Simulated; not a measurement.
# Ge (Fd-3m): further runs

Aim: see how the results for Ge move with the level of theory and the settings. Levels: PBE+D3(BJ), BLYP. Tasks: electrostatic potential.

All numbers are computed with an electronic-structure code; they aren't measurements. Logs are shortened: lines on timing, memory, paths and dates and some standing lists are left out, and cuts for length are marked.

**Experimental background.**

From “Temperature-dependent photoluminescence in Ge: experiment and theory”, 2020, arxiv:2003.00143, for a bulk crystal of Ge at 0 K: band gap 0.744 eV (indirect).

“Electronic and optical properties of SixGe1-x-ySny alloys lattice-matched to Ge”, 2021, arxiv:2109.02782 reports, for a bulk crystal of Ge at 293 K: band gap 0.666 eV (indirect).

The runs below are set against these values where they give the same quantity.

### 1 The structure

Symmetry: Fd-3m, No. 227, cubic system. The conventional cell has a = 5.658 Å, b = 5.658 Å, c = 5.658 Å, α = 90.00°, β = 90.00°, γ = 90.00°. Ge (site symmetry -43m) has 4 Ge at 2.45 Å as nearest neighbours.

### 2 Electrostatic potential, PBE+D3(BJ), non-collinear spin, ferrimagnetic start, spin-orbit coupling

input.yaml reads:

```yaml
crystal:
  lattice:
    - [0.0, 2.82891, 2.82891]
    - [2.82891, 0.0, 2.82891]
    - [2.82891, 2.82891, 0.0]
  atoms:
    - { symbol: Ge, position: [0.75, 0.75, 0.75], spin: 0.501, spin_axis: [0.289, 0.289, 0.289] }
    - { symbol: Ge, position: [0.5, 0.5, 0.5], spin: 0.249, spin_axis: [-0.144, -0.144, -0.144] }
hamiltonian:
  xc: pbe
  pseudopotentials: { kind: nc_fr, accuracy: standard }
  dispersion: d3bj
magnetization:
  noncollinear: true
  spin_orbit: true
kpoints:
  mp_grid: { grid: [8, 8, 8] }
scf:
  occupations: { method: fermi_dirac, width: 0.1 }
output:
  forces: true
  stress: true
  eigenvalues: true
  write_density: true
  write_potential: true
  elf: true
  volumetric_format: npy
```

Potentials or basis: PseudoDojo standard (PBE files).

On the command line:

```bash
$ dft run input.yaml --threads 1 --pin off --max-ram 2560MiB --backend cpu --events-out ev --progress --plain --runs-dir out
```

What it wrote:

```text
Warning: output.stress: scf.convergence.dr2_threshold = 1e-7 eV (the SCF's general default) is looser than the 2e-10 eV advised for a printed stress (1e-10 eV for each atom of the cell: 2). What an SCF threshold leaves in a stress goes as its square root, and in the free energy as the threshold itself, and one threshold admits the most on a small cell: of the crystals measured, under no hybrid functional and no lock of the moments, on runs that ended without the residual-converged pass, on stresses that held no estimate of that error, the worst erred by over 100 MPa in a component at 1e-7 eV an atom and by under 5 at 1e-10. Set scf.convergence.dr2_threshold to 2e-10 eV or tighter. The threshold is an SCF's pass mark: one that does not reach it within its budget of iterations ends unconverged, or closes short of it on a stop that the run arms, and scf.convergence.dr2_threshold's page says what that costs each kind of run
Warning: RAYON_NUM_THREADS=1 ignored (pool sized by the plan → 1); use --threads N
Engine: dft, aarch64-unknown-linux-gnu
Pseudopotentials: kind: nc_fr
Pseudopotential: Ge, nc_fr, valence charge 14, recommended cutoff 1061.244064 eV (normal), Ge.nc_fr.paw (PseudoDojo's, or run here from an input of PseudoDojo's; its table is named by hamiltonian.pseudopotentials.accuracy)
Functional definition: PBE
  parameter kappa = 0.804
  parameter beta = 0.06672455060314922
  exchange = pbe_x(kappa = kappa, mu = beta*pi^2/3)
  correlation = pbe_c(beta = beta)
Crystal: 2 atoms, lattice volume = 45.278 Å³
Basis set: ecut = 1061.244064 eV, 3527 PW (Γ), exchange–correlation on 90×90×90 points (8 copies of the dense FFT grid, shifted against one another)
Bands: 36, of which v1, the nominal top of the filled ones, is band 28 counted from 1 (27 counted from 0)
Symmetry: 3 space group operations + 3 with time reversal
Magnetic group: BNS 160.67 (UNI 1297), of the structure as read, at distance tolerance 3.6e-5 Å
k-points: 96 of 512 (time reversal used)
Projection manifold: j_resolved (fully-relativistic pseudo-atomic orbitals)
Non-local potential: Ge, projectors of the file, l = 0: 2, l = 1: 4, l = 2: 4
Initial density: superposition of atomic densities (chi_scale 0.1, normalization cell)
Starting moments: Σ|m| = 0.75 μB on 2 of 2 sites
Initial wavefunctions: pseudopotential atomic-orbital guess
Functional: x = pbe(κ = 0.804, μ = 0.2195149727645171), c = pbe(β = 0.06672455060314922)
iter 1 solved again at ethr=1.64e-3 eV; its pass at ethr=3.10e-3 eV (dr2=4.60e-1 eV) is discarded
SCF iter   1: F=—  HF=-4860.893493 eV  |F-HF|=—  |Δ(HF+E_count)|=         —  Δρ=3.39e-2  dr2=4.67e-1  dr2_m=3.01e-1  ethr=1.64e-3  |M|=2.21e-3 ∫|m|=5.80e-2 μB  |m|>n=0.0e0 m-floor=0.0e0 τ_xc=4.8e-16 mc-row=0.0e0  β_m=0.30  ⟨swp⟩=1.1  Hψ=21771  notcnv=0
preconditioner: auto → Kerker (q_TF=auto, 2.518 Å⁻¹)  [metal: Δε(μ)=0.019 eV  Ē_g=23.430 eV  σ=0.100 eV  W_gap=0.05  n_scr=14 (ndim 8)  ℏωp=29.2 eV  f_vac=0.000  D(μ)=0.09/eV (n_scr^D=0)]
spin=Noncollinear: Kerker preconditioning applied to the charge; magnetization (m_x, m_y, m_z) channels mix plain (no charge-response kernel on spin).
SCF iter   2: F=—  HF=-4860.891681 eV  |F-HF|=—  |Δ(HF+E_count)|=   1.81e-3  Δρ=2.67e-2  dr2=3.12e-1  dr2_m=1.50e-1  ethr=1.64e-3  |M|=1.60e-3 ∫|m|=4.48e-2 μB  |m|>n=0.0e0 m-floor=0.0e0 τ_xc=7.9e-7 mc-row=0.0e0  β_m=0.30  ⟨swp⟩=1.0  Hψ=3456  notcnv=0
SCF iter   3: F=—  HF=-4860.856274 eV  |F-HF|=—  |Δ(HF+E_count)|=   3.54e-2  Δρ=1.55e-2  dr2=3.20e-2  dr2_m=7.50e-2  ethr=1.12e-3  |M|=1.33e-3 ∫|m|=3.40e-2 μB  |m|>n=0.0e0 m-floor=0.0e0 τ_xc=1.1e-6 mc-row=0.0e0  β_m=0.30  ⟨swp⟩=3.0  Hψ=6699  notcnv=0
SCF iter   4: F=—  HF=-4860.860177 eV  |F-HF|=—  |Δ(HF+E_count)|=   3.90e-3  Δρ=1.10e-2  dr2=1.82e-2  dr2_m=3.75e-2  ethr=1.14e-4  |M|=9.31e-4 ∫|m|=2.62e-2 μB  |m|>n=0.0e0 m-floor=0.0e0 τ_xc=7.6e-7 mc-row=0.0e0  β_m=0.30  ⟨swp⟩=1.0  Hψ=3456  notcnv=0
SCF iter   5: F=—  HF=-4860.864764 eV  |F-HF|=—  |Δ(HF+E_count)|=   4.59e-3  Δρ=7.77e-3  dr2=2.11e-3  dr2_m=1.88e-2  ethr=6.49e-5  |M|=6.46e-4 ∫|m|=2.05e-2 μB  |m|>n=0.0e0 m-floor=0.0e0 τ_xc=5.6e-7 mc-row=0.0e0  β_m=0.30  ⟨swp⟩=2.0  Hψ=6162  notcnv=0
SCF iter   6: F=—  HF=-4860.867989 eV  |F-HF|=—  |Δ(HF+E_count)|=   3.23e-3  Δρ=5.49e-3  dr2=3.09e-4  dr2_m=9.40e-3  ethr=7.55e-6  |M|=4.48e-4 ∫|m|=1.59e-2 μB  |m|>n=0.0e0 m-floor=0.0e0 τ_xc=3.7e-7 mc-row=0.0e0  β_m=0.30  ⟨swp⟩=2.0  Hψ=4230  notcnv=0
SCF iter   7: F=—  HF=-4860.869320 eV  |F-HF|=—  |Δ(HF+E_count)|=   1.33e-3  Δρ=3.89e-3  dr2=1.83e-5  dr2_m=4.71e-3  ethr=1.10e-6  |M|=3.12e-4 ∫|m|=1.24e-2 μB  |m|>n=0.0e0 m-floor=0.0e0 τ_xc=2.5e-7 mc-row=0.0e0  β_m=0.30  ⟨swp⟩=3.0  Hψ=6198  notcnv=0
Mixer restart at iter 7: flushing history
spin-set hold released at iteration 7 (site moments contracting): the magnetisation degrees of freedom join the quasi-Newton model from the next iteration; the mixer history was flushed
SCF iter   8: F=—  HF=-4860.869898 eV  |F-HF|=—  |Δ(HF+E_count)|=   5.78e-4  Δρ=2.75e-3  dr2=1.14e-5  dr2_m=2.36e-3  ethr=6.54e-8  |M|=2.19e-4 ∫|m|=9.68e-3 μB  |m|>n=0.0e0 m-floor=0.0e0 τ_xc=1.7e-7 mc-row=0.0e0  β_m=0.65  ⟨swp⟩=2.0  Hψ=4250  notcnv=0
SCF iter   9: F=—  HF=-4860.870456 eV  |F-HF|=—  |Δ(HF+E_count)|=   5.58e-4  Δρ=7.23e-5  dr2=9.72e-7  dr2_m=1.63e-6  ethr=4.08e-8  |M|=2.50e-6 ∫|m|=1.85e-3 μB  |m|>n=0.0e0 m-floor=0.0e0 τ_xc=1.2e-8 mc-row=0.0e0  β_m=0.82  ⟨swp⟩=3.0  Hψ=6758  notcnv=0
SCF iter  10: F=—  HF=-4860.870463 eV  |F-HF|=—  |Δ(HF+E_count)|=   7.70e-6  Δρ=3.06e-5  dr2=3.94e-7  dr2_m=2.91e-7  ethr=3.47e-9  |M|=5.59e-7 ∫|m|=7.80e-4 μB  |m|>n=0.0e0 m-floor=0.0e0 τ_xc=2.5e-9 mc-row=0.0e0  β_m=0.91  ⟨swp⟩=3.0  Hψ=6864  notcnv=0
SCF iter  11: F=—  HF=-4860.870466 eV  |F-HF|=—  |Δ(HF+E_count)|=   2.41e-6  Δρ=7.81e-6  dr2=5.68e-8  dr2_m=1.36e-9  ethr=3.57e-10  |M|=1.53e-7 ∫|m|=4.97e-5 μB  |m|>n=0.0e0 m-floor=0.0e0 τ_xc=3.8e-11 mc-row=0.0e0  β_m=0.96  ⟨swp⟩=7.9  Hψ=24963  notcnv=0
SCF iter  12: F=—  HF=-4860.870466 eV  |F-HF|=—  |Δ(HF+E_count)|=   7.22e-8  Δρ=9.70e-7  dr2=5.82e-10  dr2_m=4.26e-11  ethr=2.03e-10  |M|=9.10e-8 ∫|m|=4.01e-6 μB  |m|>n=0.0e0 m-floor=0.0e0 τ_xc=1.1e-11 mc-row=0.0e0  β_m=0.98  ⟨swp⟩=9.7  Hψ=19047  notcnv=0
SCF iter  13: F=-4860.870466 eV  HF=-4860.870466 eV  |F-HF|=1.00e-10  |Δ(HF+E_count)|=  1.88e-10  Δρ=2.35e-7  dr2=1.80e-11  dr2_m=6.74e-13  ethr=2.08e-12  |M|=1.10e-9 ∫|m|=7.15e-7 μB  |m|>n=0.0e0 m-floor=0.0e0 τ_xc=1.3e-14 mc-row=0.0e0  ⟨swp⟩=6.8  Hψ=15598  notcnv=0
WARN: the starting moments were not kept: the SCF closed with an absolute magnetisation of 7.1e-7 μB, where they sum to 0.75 μB in size (2 sites). That is at most 0.1 of that sum. Measured as dr2_m measures the in/out step, that magnetisation stands 3.8e-14 eV from none, at or under the dr2_threshold of 1.0e-7 eV: it is no larger than a step whose dr2_m would equal this threshold. The system may hold no moment; this SCF shows only that its start led to no more than that. To try another start: raise the starting moments (crystal.atoms[].spin, magnetization.per_species, magnetization.initial_magnetization, or on a non-collinear deck that types none of these the spinor_matrix: blocks that start its atoms; where the total moment is fixed, keep their sum and leave initial_magnetization as it is; typed ones take the place of any that the run laid by itself, positive ones on a crystal's lanthanoids without a Hubbard term where scf.initial_density.shell_occupations: [] is typed) or, if the notice of its spin-set hold's release reads "site moments contracting" or "site moments show no strong build", lengthen the hold (scf.mixing.spin_hold: { on: { confirm: 4 } }). Each may lead to a state that holds a moment. A second SCF, from the converged charge density, with the starting moments and any scf.initial_density.shell_occupations laid on it anew, would have followed, and was not run: the deck does not ask for one (magnetization.retry_lost_moments is false, the default). To let it run, set magnetization.retry_lost_moments: true and run the deck again, where that key's refused combinations let it; where memory then withholds it, that run's warning says so.
SCF 1 converged in 13 iterations: F = -4860.870466 eV  dr2 = 1.80e-11
SCF converged after 13 iterations
Magnetization: |M| = 0.0000 μB,  M = (+0.0000, +0.0000, +0.0000) μB
Absolute magnetization: 0.0000 μB (∫|m|)
  site 0: m = (+0.0000, +0.0000, +0.0000) μB, |m| = 0.0000 μB  (R = 1.01 Å)
  site 1: m = (-0.0000, -0.0000, -0.0000) μB, |m| = 0.0000 μB  (R = 1.01 Å)
Free energy (F): -4860.870466 eV
Harris-Foulkes:  -4860.870466 eV  (|F-HF|=1.00e-10)
Internal energy: -4860.866700 eV  (E = F + TS)
E sigma→0 (E₀):  -4860.868583 eV
Entropy (-TS):   -0.003766 eV (-1.883 meV/atom)
Fermi energy:    9.606784 eV
--- Per-component energies (eV) ---
  E_band       = -271.949721
  E_kinetic    = 3647.882296
  E_local      = -3576.665330  (includes V_loc(G=0)·N_el)
  E_nonlocal   = -2562.845478
  E_hartree    = 1506.158107
  E_xc         = -1187.667209
  E_vxc        = -792.637333  (∫ρ·V_xc dr)
  E_ewald      = -2687.134708
  E_disp       = -0.594378  (pairwise vdW)
  E_smearing   = -0.003766  (= −TS)
  E_closure    = -0.000000  (closes the sum)
  Σ components = -4860.870466   (vs F -4860.870466, Δ=0.00e0)
--- Forces (eV/Å), atoms counted from 1 ---
  atom   1  Ge     0.00000003     0.00000003     0.00000003
  atom   2  Ge     0.00000003     0.00000003     0.00000003
  max |Σ_I F_I| component: 6.45e-8 eV/Å
--- Stress (GPa, compression-positive) ---
        1.685685       0.000000       0.000000
        0.000000       1.685685       0.000000
        0.000000       0.000000       1.685685
  P = ⅓ Tr σ = 1.6857 GPa (16.857 kbar)
--- Band table (eV; the first three rows and the last of 96) ---
  k-point 0: bands = ["-15.5672", "-15.5672", "-15.5672", "-15.5672", "-15.5050", "-15.5050", "-15.5050", "-15.5050", "-15.0668", "-15.0668", "-14.9264", "-14.9264", "-14.9264", "-14.9264", "-14.8846", "-14.8846", "-14.8846", "-14.8846", "-14.8165", "-14.8165", "-3.2133", "-3.2133", "9.3606", "9.3606", "9.5942", "9.5942", "9.6547", "9.6547", "9.6547", "9.6547", "11.9678", "11.9678", "12.1808", "12.1808", "12.1808", "12.1808"]
  k-point 1: bands = ["-15.5685", "-15.5685", "-15.5646", "-15.5646", "-15.5074", "-15.5074", "-15.5030", "-15.5030", "-15.0603", "-15.0603", "-14.9379", "-14.9379", "-14.9320", "-14.9320", "-14.8782", "-14.8782", "-14.8761", "-14.8761", "-14.8190", "-14.8190", "-3.0231", "-3.0231", "7.2004", "7.2004", "9.1257", "9.1257", "9.3168", "9.3168", "10.5976", "10.5976", "12.4867", "12.4867", "12.6317", "12.6317", "13.0515", "13.0515"]
  k-point 2: bands = ["-15.5711", "-15.5711", "-15.5576", "-15.5576", "-15.5138", "-15.5138", "-15.4988", "-15.4988", "-15.0437", "-15.0437", "-14.9589", "-14.9589", "-14.9417", "-14.9417", "-14.8665", "-14.8665", "-14.8630", "-14.8630", "-14.8259", "-14.8259", "-2.4712", "-2.4712", "4.8403", "4.8403", "8.5805", "8.5805", "8.7676", "8.7676", "10.2301", "10.2301", "13.1211", "13.1211", "13.2566", "13.2566", "15.1987", "15.1987"]
  k-point 95: bands = ["-15.5736", "-15.5736", "-15.5419", "-15.5419", "-15.5282", "-15.5282", "-15.4941", "-15.4941", "-15.0117", "-15.0117", "-14.9903", "-14.9903", "-14.9514", "-14.9514", "-14.8538", "-14.8538", "-14.8455", "-14.8455", "-14.8418", "-14.8418", "-1.1242", "-1.1242", "1.9602", "1.9602", "8.0590", "8.0590", "8.2451", "8.2451", "9.7404", "9.7404", "13.2516", "13.2516", "13.3445", "13.3445", "16.7027", "16.7027"]
```

Run time: 4.3 min. Hardware: 1 thread of Arm Neoverse V1, shared host; peak memory 0.96 GiB.

Results:

```
Free energy            : -4860.8705 eV
Pressure               : 1.7 GPa
Band gap on the k mesh : none (metal or under the smearing width)
Net moment             : 0.00 μB per cell
Absolute moment        : 0.00 μB per cell
```

Levels at points of the mesh, in eV from the Fermi level:
| k point | band 25 | band 26 | band 27 | band 28 | band 29 | band 30 | band 31 | band 32 |
| --- | --- | --- | --- | --- | --- | --- | --- | --- |
| (0.00, 0.00, 0.00) | -0.01 | -0.01 | 0.05 | 0.05 | 0.05 | 0.05 | 2.36 | 2.36 |
| (0.00, 0.00, -0.50) | -1.55 | -1.55 | -1.36 | -1.36 | 0.13 | 0.13 | 3.64 | 3.64 |
| (0.00, -0.50, -0.50) | -3.12 | -3.12 | -3.12 | -3.12 | 0.70 | 0.70 | 0.70 | 0.70 |
| (-0.50, -0.50, -0.50) | -1.55 | -1.55 | -1.36 | -1.36 | 0.13 | 0.13 | 3.64 | 3.64 |

Moments on the atoms (μB; x, y, z):
```
Ge  0.00 0.00 0.00
Ge  0.00 0.00 0.00
```

Caveat: pairwise dispersion overbinds metals, which lowers pressure and volume; this crystal is a semiconductor, whose small gap the functional closes, so the metal is an error of the method; the starting moments weren't kept; the thresholds are loose for stress.

(Part 1 of 2 ends here.)
